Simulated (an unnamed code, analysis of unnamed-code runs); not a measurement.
# Reproducing a measured zero-phonon line: negative SiV centre in diamond

Aim: the zero-phonon line of the negative SiV centre in diamond, to be set beside the measurement. Set-up: LDA, 216-site cell, LDA lattice, 420 eV, k: the zone centre alone. The model is a cell of 216 host atoms with 1 site emptied and Si put on another atom's site. The excitation energy is a difference of total energies with one electron moved up within one spin channel. A larger cell tests how far the defect's images disturb the number.

**The experiment.** Zero-phonon line: 1.68 eV, by optical spectroscopy, quoted from literature (“NV- - N+ pair centre in 1b diamond”, 2018, arxiv:1807.08889). The runs below try to reproduce this.

Program: the unnamed code. Level of theory: plane-wave PAW DFT, LDA; relaxation of all atoms of a defect supercell. Results are calculated unless marked as measured.

### Step 1. The structure

The cell holds 215 atoms: 214 C and 1 Si. Its edges and angles: a = 10.595 Å, b = 10.595 Å, c = 10.595 Å, α = 90.0°, β = 90.0°, γ = 90.0°. It derives from C (space group Fd-3m). Nearest the centre at fractional (0.458, 0.458, 0.542): Si108 at 0.01 Å, C110 at 1.92 Å, C109 at 1.92 Å, C111 at 1.92 Å, C114 at 1.92 Å, C113 at 1.92 Å, C105 at 1.92 Å, C86 at 2.61 Å. The cell carries charge −1.

The host's primitive cell comes from a first run (plane-wave PAW DFT, LDA; relaxation of the host's cell and atoms): vectors of 2.497, 2.497 and 2.497 Å. That is 5.51 Å³ an atom, 2.9 % under the diffraction cell's volume. The supercell is built on it.

### Step 2. Relaxation, charge −1

Every later number rests on the structure around the defect, so the atoms are relaxed at the host's lattice first.

The input, relax/input.yaml:

```yaml
relax:
  f_tol: 0.02
  max_steps: 80
  escape_saddle: false
crystal:
  lattice:
    - [10.59520894, 0.0, 0.0]
    - [0.0, 10.59520894, 0.0]
    - [0.0, 0.0, 10.59520894]
  atoms:
    - { symbol: C, position: [0.0, 0.0, 0.166666667] }
    - { symbol: C, position: [0.0, 0.166666667, 0.0] }
[... 13 atom lines left out ...]
    - { symbol: C, position: [0.25, 0.25, 0.583333333] }
[... 15 atom lines left out ...]
    - { symbol: C, position: [0.25, 0.583333333, 0.25] }
[... 3 atom lines left out ...]
    - { symbol: C, position: [0.166666667, 0.5, 0.5] }
[... 2 atom lines left out ...]
    - { symbol: C, position: [0.25, 0.416666667, 0.416666667] }
    - { symbol: C, position: [0.25, 0.583333333, 0.583333333] }
[... 2 atom lines left out ...]
    - { symbol: C, position: [0.166666667, 0.333333333, 0.666666667] }
[... 3 atom lines left out ...]
    - { symbol: C, position: [0.25, 0.416666667, 0.75] }
[... 15 atom lines left out ...]
    - { symbol: C, position: [0.25, 0.75, 0.416666667] }
[... 16 atom lines left out ...]
    - { symbol: C, position: [0.583333333, 0.25, 0.25] }
[... 3 atom lines left out ...]
    - { symbol: C, position: [0.5, 0.166666667, 0.5] }
[... 1 atom line left out ...]
    - { symbol: C, position: [0.416666667, 0.25, 0.416666667] }
[... 1 atom line left out ...]
    - { symbol: C, position: [0.583333333, 0.25, 0.583333333] }
[... 1 atom line left out ...]
    - { symbol: C, position: [0.333333333, 0.166666667, 0.666666667] }
[... 3 atom lines left out ...]
    - { symbol: C, position: [0.416666667, 0.25, 0.75] }
[... 5 atom lines left out ...]
    - { symbol: C, position: [0.5, 0.5, 0.166666667] }
    - { symbol: C, position: [0.416666667, 0.416666667, 0.25] }
[... 2 atom lines left out ...]
    - { symbol: C, position: [0.583333333, 0.583333333, 0.25] }
    - { symbol: C, position: [0.333333333, 0.333333333, 0.5] }
    - { symbol: C, position: [0.333333333, 0.5, 0.333333333] }
    - { symbol: C, position: [0.5, 0.333333333, 0.333333333] }
    - { symbol: Si, position: [0.457924379, 0.457924379, 0.542075621] }
    - { symbol: C, position: [0.416666667, 0.583333333, 0.416666667] }
    - { symbol: C, position: [0.583333333, 0.416666667, 0.416666667] }
    - { symbol: C, position: [0.583333333, 0.583333333, 0.583333333] }
    - { symbol: C, position: [0.333333333, 0.333333333, 0.833333333] }
    - { symbol: C, position: [0.333333333, 0.5, 0.666666667] }
    - { symbol: C, position: [0.5, 0.333333333, 0.666666667] }
    - { symbol: C, position: [0.5, 0.5, 0.833333333] }
[... 1 atom line left out ...]
    - { symbol: C, position: [0.416666667, 0.583333333, 0.75] }
    - { symbol: C, position: [0.583333333, 0.416666667, 0.75] }
[... 9 atom lines left out ...]
    - { symbol: C, position: [0.333333333, 0.666666667, 0.5] }
[... 1 atom line left out ...]
    - { symbol: C, position: [0.5, 0.666666667, 0.333333333] }
    - { symbol: C, position: [0.5, 0.833333333, 0.5] }
    - { symbol: C, position: [0.416666667, 0.75, 0.583333333] }
[... 1 atom line left out ...]
    - { symbol: C, position: [0.583333333, 0.75, 0.416666667] }
[... 3 atom lines left out ...]
    - { symbol: C, position: [0.5, 0.666666667, 0.666666667] }
[... 18 atom lines left out ...]
    - { symbol: C, position: [0.75, 0.25, 0.416666667] }
[... 18 atom lines left out ...]
    - { symbol: C, position: [0.666666667, 0.333333333, 0.5] }
    - { symbol: C, position: [0.666666667, 0.5, 0.333333333] }
[... 1 atom line left out ...]
    - { symbol: C, position: [0.833333333, 0.5, 0.5] }
    - { symbol: C, position: [0.75, 0.416666667, 0.583333333] }
    - { symbol: C, position: [0.75, 0.583333333, 0.416666667] }
[... 3 atom lines left out ...]
    - { symbol: C, position: [0.666666667, 0.5, 0.666666667] }
[... 3 atom lines left out ...]
    - { symbol: C, position: [0.75, 0.583333333, 0.75] }
[... 10 atom lines left out ...]
    - { symbol: C, position: [0.666666667, 0.666666667, 0.5] }
[... 14 atom lines left out ...]
    - { symbol: C, position: [0.916666667, 0.916666667, 0.916666667] }
total_charge: -1
basis:
  ecutwfc: 420
  xc_grid: 2
hamiltonian:
  xc: lda
kpoints:
  mp_grid: { grid: [1, 1, 1] }
magnetization:
  spin_polarized: true
  initial_magnetization: 1
  spin_locking: { lock_magnetization: hard }
scf:
  occupations: { method: fermi_dirac, width: 0.01 }
  max_iter: 120
output:
  forces: true
checkpoint:
  write: "../relax.run"
  compress: false
  write_wavefunctions: true
  write_every: 100000
```

On the command line:

```sh
dft run input.yaml --threads 32 --pin off --max-ram 84787MiB --backend cuda --events-out ev --progress --plain --runs-dir out --max-vram 78GiB
```

Numbers of over 12 decimals in the logs are rounded to 6 here.

The log of the run:

```text
[... repeated set-up lines and file paths are left out, and long positions are rounded to six places ...]
Engine: dft, aarch64-unknown-linux-gnu
Pseudopotentials: kind: paw
Pseudopotential: C, paw, valence charge 4, recommended cutoff 420 eV (normal), C.paw
Pseudopotential: Si, paw, valence charge 4, recommended cutoff 420 eV (normal), Si.paw
Functional definition: SPW92
  exchange = slater_x
  correlation = pw_c
[...]
Crystal: 215 atoms, lattice volume = 1189.402 Å³
Basis set: ecut = 420 eV, 23127 PW (Γ), exchange–correlation on 144×144×144 points (8 copies of the dense FFT grid, shifted against one another)
Bands: 646, of which v1, the nominal top of the filled ones, is band 431 counted from 1 (430 counted from 0)
Symmetry: 6 space group operations
Space group: R3m (ITA 160), of the structure as read, at distance tolerance 1.1e-4 Å
Magnetic group: BNS 160.65 (UNI 1295), of the structure as read, at distance tolerance 1.1e-4 Å
k-points: 1
Non-local potential: C, projectors of the file, l = 0: 2, l = 1: 2, l = 2: 1
Non-local potential: Si, projectors of the file, l = 0: 2, l = 1: 2, l = 2: 2
PAW form: soft (Blöchl's): semilocal exchange-correlation on the pseudo side does not see the compensation charge
PAW frozen core: C, regenerated for the run's functional, and the local potential with it (the file was generated under x = pbe(κ = 0.804, μ = 0.219515), c = pbe(β = 0.066725))
PAW frozen core: Si, regenerated for the run's functional, and the local potential with it (the file was generated under x = pbe(κ = 0.804, μ = 0.219515), c = pbe(β = 0.066725))
PAW one-centre angular grid: C, 110 points (default); XC on 64 Gauss nodes
PAW one-centre angular grid: Si, 110 points (default); XC on 64 Gauss nodes
Initial density: superposition of atomic densities (chi_scale 0.1, normalization cell, long waves kept (reshape's long-wave potential 0.18 eV rms))
Starting moments: Σ|m| = 1 μB on 215 of 215 sites
Initial wavefunctions: pseudopotential atomic-orbital guess
[...]
Functional: x = slater, c = lda
SCF iter   1: F=—  HF=-52658.746369 eV  |Δ(HF+E_count)|=         —  Δρ=7.49e-2 (↑7.49e-2 ↓7.43e-2)  dr2=1.98e2  dr2_m=1.09e-2  M=1.000 μB ∫|m|=1.001 μB  Hψ=5264
preconditioner: auto → Kerker (q_TF=auto, 2.585 Å⁻¹)  [metal: Δε(μ)=0.000 eV  Ē_g=17.354 eV  σ=0.010 eV  W_gap=0.00  n_scr=364 (ndim 8)  ℏωp=31.6 eV  f_vac=0.000  D(μ)=50.00/eV (n_scr^D=436)]
spin=Collinear: Kerker preconditioning applied to the charge; magnetization (m = ρ↑ − ρ↓) channel mixes plain (no charge-response kernel on spin).
SCF iter   2: F=—  HF=-52631.605693 eV  |Δ(HF+E_count)|=    2.71e1  Δρ=5.63e-2 (↑5.63e-2 ↓5.59e-2)  dr2=1.17e2  dr2_m=1.06e-2  M=1.000 μB ∫|m|=1.005 μB  Hψ=2362
[...]
SCF iter  11: F=-52586.169543 eV  HF=-52586.169545 eV  |Δ(HF+E_count)|=   3.47e-6  Δρ=4.06e-6 (↑4.06e-6 ↓4.03e-6)  dr2=2.15e-6  dr2_m=8.05e-10  M=1.000 μB ∫|m|=1.050 μB  Hψ=2514
SCF 1 converged in 11 iterations: F = -52586.169543 eV  dr2 = 2.15e-6
  greatest PAW one-centre occupation: 0.647 electrons in one spin orbital (limit 2), on the C atom at site 113 (counted from 0), in its partial waves of l = 0
relax step   1: F+E_penalty+E_count = -52586.16954308 eV  Δ(F+E_penalty+E_count) = +0.000e0 eV  max|allowed force component| = 2.787e0 eV/Å  Δτ_max = 0.0000 Å  (11 SCF iters, dr2 threshold 1.00e-5 eV, accepted)
[... the SCF cycles and remarks between the steps are left out from here to the last step ...]
relax step   2: F+E_penalty+E_count = -52587.25422134 eV  Δ(F+E_penalty+E_count) = -1.085e0 eV  max|allowed force component| = 4.239e-1 eV/Å  Δτ_max = 0.0982 Å  (6 SCF iters, dr2 threshold 1.00e-4 eV, accepted)
relax step   3: F+E_penalty+E_count = -52587.33203068 eV  Δ(F+E_penalty+E_count) = -7.781e-2 eV  max|allowed force component| = 1.637e-1 eV/Å  Δτ_max = 0.0088 Å  (5 SCF iters, dr2 threshold 1.12e-5 eV, accepted)
relax step   4: F+E_penalty+E_count = -52587.34372093 eV  Δ(F+E_penalty+E_count) = -1.169e-2 eV  max|allowed force component| = 2.083e-2 eV/Å  Δτ_max = 0.0045 Å  (6 SCF iters, dr2 threshold 1.68e-6 eV, accepted)
[...]
SCF iter   1: F=—  HF=-52587.343155 eV  |Δ(HF+E_count)|=         —  Δρ=8.69e-5 (↑8.69e-5 ↓8.28e-5)  dr2=2.88e-4  dr2_m=1.04e-6  M=1.000 μB ∫|m|=1.048 μB  Hψ=2712
[...]
SCF iter   2: F=—  HF=-52587.343132 eV  |Δ(HF+E_count)|=   2.27e-5  Δρ=6.32e-5 (↑6.32e-5 ↓6.01e-5)  dr2=1.62e-4  dr2_m=5.24e-7  M=1.000 μB ∫|m|=1.048 μB  Hψ=1486
SCF iter   3: F=—  HF=-52587.343085 eV  |Δ(HF+E_count)|=   4.70e-5  Δρ=4.95e-6 (↑4.95e-6 ↓4.58e-6)  dr2=2.77e-6  dr2_m=7.98e-9  M=1.000 μB ∫|m|=1.047 μB  Hψ=1578
SCF iter   4: F=—  HF=-52587.343849 eV  |Δ(HF+E_count)|=   7.64e-4  Δρ=2.54e-6 (↑2.54e-6 ↓2.40e-6)  dr2=8.25e-7  dr2_m=2.24e-9  M=1.000 μB ∫|m|=1.047 μB  Hψ=1459
SCF iter   5: F=—  HF=-52587.343849 eV  |Δ(HF+E_count)|=   1.70e-7  Δρ=6.90e-7 (↑6.90e-7 ↓6.84e-7)  dr2=1.31e-7  dr2_m=4.49e-11  M=1.000 μB ∫|m|=1.047 μB  Hψ=1499
SCF iter   6: F=-52587.343849 eV  HF=-52587.343849 eV  |Δ(HF+E_count)|=   2.08e-8  Δρ=3.14e-7 (↑3.14e-7 ↓3.13e-7)  dr2=3.23e-8  dr2_m=2.30e-12  M=1.000 μB ∫|m|=1.047 μB  Hψ=2270
SCF 5 converged in 6 iterations: F = -52587.343849 eV  dr2 = 3.23e-8
relax step   5: F+E_penalty+E_count = -52587.34384916 eV  Δ(F+E_penalty+E_count) = -1.282e-4 eV  max|allowed force component| = 1.074e-2 eV/Å  Δτ_max = 0.0016 Å  (6 SCF iters, accepted)
[...]
NSCF: frozen V_eff on 1 k-points
the band table was solved once a step of the walk had ended and its energy, with any forces and stress, was formed, with the checks that follow a solve (6617 applications of the Hamiltonian). They found nothing against the state; [...]
SCF converged after 6 iterations
Stability checked in part: among states of this total moment the steps that led to this state did not find it unstable. No probe was made; neither looks for a lower state of another moment (fixed_total_moment; see scf.lower_state_search)
Magnetization: 1.0000 μB (431.0000 up, 430.0000 down)
Absolute magnetization: 1.0491 μB (∫|ρ↑−ρ↓|, with the PAW one-centre terms)
Spin contamination: 0.0005 ħ² per cell (⟨S²⟩ above its minimum at these occupations)
Per-site moments (μB) at R_I (Å): [(0.00074424, 0.630277), (0.000470578, 0.629420), (0.000470578, 0.629420), [... 6 left out ...]
Free energy (F): -52587.343849 eV
Harris-Foulkes:  -52587.343849 eV  (|F-HF|=3.01e-8)
Internal energy: -52587.329986 eV  (E = F + TS)
E sigma→0 (E₀):  -52587.336918 eV
Entropy (-TS):   -0.013863 eV (-0.064 meV/atom)
Fermi energy:    14.644363 (↑ 16.121737, ↓ 14.644363) eV
--- Per-component energies (eV) ---
  E_band       = 3901.825300
  E_kinetic    = 20049.999441
  E_local      = -13303.794195  (includes V_loc(G=0)·N_el)
  E_nonlocal   = 6000.802983
  E_hartree    = 2909.040897
  E_xc         = -10474.113193
  E_vxc        = -13020.684553  (∫ρ·V_xc dr)
  E_paw        = -20146.769230  (= ΣΔE_a)
  E_vpaw       = -1642.583587  (= ΣTr[D̂ρ^β])
  E_aug_tail   = 0.001867  (compensation charges beyond the density's cutoff)
  E_ewald      = -37636.029044
  E_core_change = 13.530487  (= ΣΔE_core)
  E_smearing   = -0.013863  (= −TS)
  E_closure    = -0.000000  (closes the sum)
  E_deformation_potential = -22.219276  (in the stress; not in F)
  Σ components = -52587.343849   (vs F -52587.343849, Δ=0.00e0)
--- Forces (eV/Å), atoms counted from 1 ---
  atom   1  C     -0.00011449    -0.00011449    -0.00029186
  atom   2  C     -0.00022530    -0.00037600     0.00022530
  [... 4 atoms left out ...]
  [... 209 more lines of this table ...]
  max |Σ_I F_I| component: 1.26e-5 eV/Å
--- Band table (eV) ---
  k-point 0 ↑: bands = ["-8.1712", "-7.1685", "-7.1685", "-7.1603", "-7.1603", "-7.0845", "-6.9761", "-6.1679", "-6.1333", "-6.1333", [... rest cut ...]
  k-point 0 ↓: bands = ["-8.1677", "-7.1662", "-7.1662", "-7.1556", "-7.1556", "-7.0820", "-6.9693", "-6.1644", "-6.1308", "-6.1308", [... rest cut ...]
--- Relaxed structure (5 steps of the walk, 5 accepted, 0 SCFs on fresh bases) ---
  F+E_penalty+E_count = -52587.34384916 eV   max|allowed force component| = 1.074e-2 eV/Å
  atoms:
    - { symbol: C, position: [-0.000199, -0.000199, 0.166558] }
    - { symbol: C, position: [0.000442, 0.166758, -0.000442] }
    [... 4 atoms left out ...]
  [... 209 more lines of this table ...]
```

Elapsed: 9.4 s, on 1 × NVIDIA GB200 with 32 threads of Arm Neoverse V2, shared host; peak memory 1.9 GiB.

Step by step:

```tsv
step	energy less that of the first step (eV)	largest force component (eV/Å)
1	0.0000	2.7866
2	-1.0847	0.4239
3	-1.1625	0.1637
4	-1.1742	0.0208
5	-1.1743	0.0107
```

The run keeps the 6 symmetry operations that it works with, so distortions that break them were not tested.

The atoms that moved most (Å):

```tsv
atom	dx	dy	dz	length
C111	0.004	0.004	0.107	0.108
C109	-0.107	0.004	-0.004	0.108
C110	0.004	-0.107	-0.004	0.108
C114	0.107	-0.004	0.004	0.108
C113	-0.004	0.107	0.004	0.108
C105	-0.004	-0.004	-0.107	0.108
C177	-0.035	-0.029	0.035	0.057
C130	-0.029	-0.035	0.035	0.057
```

The atoms nearest to the centre after the run:

```tsv
atom	distance (Å)
Si108	0.000
C111	1.957
C110	1.957
C109	1.957
C114	1.957
C113	1.957
C105	1.957
C40	2.655
C39	2.655
C88	2.655
C86	2.655
C117	2.655
C118	2.655
C185	2.655
C138	2.655
C128	2.655
```

Numbers from this step:

```
free energy                           : -52587.3438 eV
smearing term TS                      : 0.01386 eV
total moment                          : 1 μB
integral of the absolute spin density : 1.049 μB
spin contamination                    : 5.19e-4
```

### Step 3. Ground state

Both spins' levels are needed to pick the two between which the electron moves, so the ground state is solved with empty bands.

This step: plane-wave PAW DFT, LDA; single point of a defect supercell.

The input, ground/input.yaml:

```yaml
crystal:
  lattice:
    - [10.59520894, 0.0, 0.0]
    - [0.0, 10.59520894, 0.0]
    - [0.0, 0.0, 10.59520894]
  atoms:
    - { symbol: C, position: [-0.00019886, -0.00019886, 0.16655838] }
    - { symbol: C, position: [0.000442284, 0.166757908, -0.000442284] }
[... 37 atom lines left out ...]
    - { symbol: C, position: [0.247566711, 0.587142592, 0.583920106] }
[... 45 atom lines left out ...]
    - { symbol: C, position: [0.416079894, 0.247566711, 0.412857408] }
[... 1 atom line left out ...]
    - { symbol: C, position: [0.587142592, 0.247566711, 0.583920106] }
[... 16 atom lines left out ...]
    - { symbol: C, position: [0.332961002, 0.332961002, 0.489862118] }
[... 2 atom lines left out ...]
    - { symbol: Si, position: [0.458326239, 0.458326239, 0.541673761] }
    - { symbol: C, position: [0.406526978, 0.583702225, 0.416297775] }
    - { symbol: C, position: [0.583702225, 0.406526978, 0.416297775] }
    - { symbol: C, position: [0.583702225, 0.583702225, 0.593473022] }
[... 1 atom line left out ...]
    - { symbol: C, position: [0.332961002, 0.510137882, 0.667038998] }
    - { symbol: C, position: [0.510137882, 0.332961002, 0.667038998] }
[... 2 atom lines left out ...]
    - { symbol: C, position: [0.416079894, 0.587142592, 0.752433289] }
    - { symbol: C, position: [0.587142592, 0.416079894, 0.752433289] }
[... 96 atom lines left out ...]
    - { symbol: C, position: [0.91686161, 0.91686161, 0.916778712] }
total_charge: -1
basis:
  ecutwfc: 420
  xc_grid: 2
hamiltonian:
  xc: lda
kpoints:
  mp_grid: { grid: [1, 1, 1] }
magnetization:
  spin_polarized: true
  initial_magnetization: 1
  spin_locking: { lock_magnetization: hard }
scf:
  occupations: { method: fermi_dirac, width: 0.01 }
  max_iter: 120
  n_extra_bands: 20
  lower_state_search: "off"
output:
  forces: true
  eigenvalues: true
  eigenstates: { localisation: true }
checkpoint:
  write: "../ground.run"
  compress: false
  write_wavefunctions: true
  write_every: 100000
```

The log of the run:

```text
[...]
Warning: the atoms were moved onto the symmetric positions of the space group found under crystal.symmetry.tolerance 1.0e-5 (fractional; [...]
Warning: the band count 451 (scf.n_extra_bands) hosts the net moment |M| = 1.0000 μB (N_el = 861) but caps the reachable moment at 2·n_bands − N_el = 41.0000 μB, below the 646 bands that the automatic rule leaves for it — a moment growing past the seed, or [...]
[...]
device memory: the entry about to start is reckoned to put 7.7 GiB on a device that reports 143.8 GiB free (of which the cap on the GPU budget leaves the run 78.0 GiB)
GPU FFT provider: cuFFT
GPU libraries: cuBLAS 13.8.1, cuFFT 12.4.0, cuSOLVER 12.3.2
GPU matrix products: emulated (plane waves: as basis.precision tells), large ones in fixed point in workspaces of 1.00 GiB
Crystal: 215 atoms, lattice volume = 1189.402 Å³
[...]
SCF 1 converged in 13 iterations: F = -52587.343849 eV  dr2 = 4.16e-8
[...]
SCF converged after 13 iterations
[...]
Magnetization: 1.0000 μB (431.0000 up, 430.0000 down)
Absolute magnetization: 1.0491 μB (∫|ρ↑−ρ↓|, with the PAW one-centre terms)
[...]
Per-site moments (μB) at R_I (Å): [(0.000744269, 0.630277), (0.000470544, 0.629420), (0.000470544, 0.629420), [... 6 left out ...]
Free energy (F): -52587.343849 eV
[...]
Internal energy: -52587.329986 eV  (E = F + TS)
E sigma→0 (E₀):  -52587.336918 eV
Entropy (-TS):   -0.013863 eV (-0.064 meV/atom)
Fermi energy:    14.644398 (↑ 16.121749, ↓ 14.644398) eV
[...]
--- Forces (eV/Å), atoms counted from 1 ---
  atom   1  C     -0.00010389    -0.00010389    -0.00031186
  atom   2  C     -0.00018441    -0.00037033     0.00018441
  [... 4 atoms left out ...]
  [... 209 more lines of this table ...]
  max |Σ_I F_I| component: 1.07e-17 eV/Å
--- Band table (eV) ---
[...]
```

The job ended after 3.5 s (1 × NVIDIA GB200 with 32 threads; peak memory 1.3 GiB; 14 s of CPU time).

Read from the output:

| Quantity | Value |
| --- | --- |
| free energy | -52587.3438 eV |
| smearing term TS | 0.01386 eV |
| total moment | 1.0000 μB |
| integral of the absolute spin density | 1.049 μB |
| spin contamination | 5.19e-4 |

States next to the filling edge at the first k-point, on the run's own zero (eigenstates.tsv). The participation number counts the atoms that a state is spread over, of 215; bands count from 0.

```tsv
spin	band	energy (eV)	occupation	participation	largest share on	share
down	425	12.936	1.00	23.8	Si108	0.11
down	426	13.270	1.00	160.1	C109	0.03
down	427	13.270	1.00	160.1	C110	0.02
down	428	13.495	1.00	210.1	C36	0.01
down	429	14.644	0.50	15.5	C105	0.14
down	430	14.644	0.50	15.5	C110	0.16
down	431	17.769	0.00	191.3	C21	0.01
down	432	17.776	0.00	193.4	C1	0.01
down	433	17.776	0.00	193.4	C62	0.01
down	434	17.780	0.00	188.8	C21	0.01
down	435	17.780	0.00	188.8	C21	0.01
up	425	12.830	1.00	27.0	Si108	0.10
up	426	13.238	1.00	144.0	C109	0.03
up	427	13.238	1.00	144.0	C110	0.03
up	428	13.490	1.00	209.9	C36	0.01
up	429	14.481	1.00	17.2	C105	0.13
up	430	14.481	1.00	17.2	C109	0.15
up	431	17.765	0.00	191.7	C21	0.01
up	432	17.771	0.00	194.0	C30	0.01
up	433	17.771	0.00	194.0	C62	0.01
up	434	17.776	0.00	189.3	C21	0.01
up	435	17.776	0.00	189.3	C21	0.01
```

The largest moments in the atoms' spheres: C105 0.05, C109 0.05, C110 0.05, C111 0.05, C113 0.05, C114 0.05 μB.

(Part 1 of 2 ends here.)

[Logs are printed without paths, hosts, clocks, repeated set-up lines and the standing remarks that a program may print on its own settings, such as how far it seeks lower states.]

[Hosts, paths, dates, database ids (printed as entryN), source tags and the programs' standing remarks are cut or masked in the printed files.]

[For some hosts the program warned that the k-mesh of the response run may be too coarse for force constants and the static dielectric constant; such warnings are not shown here.]
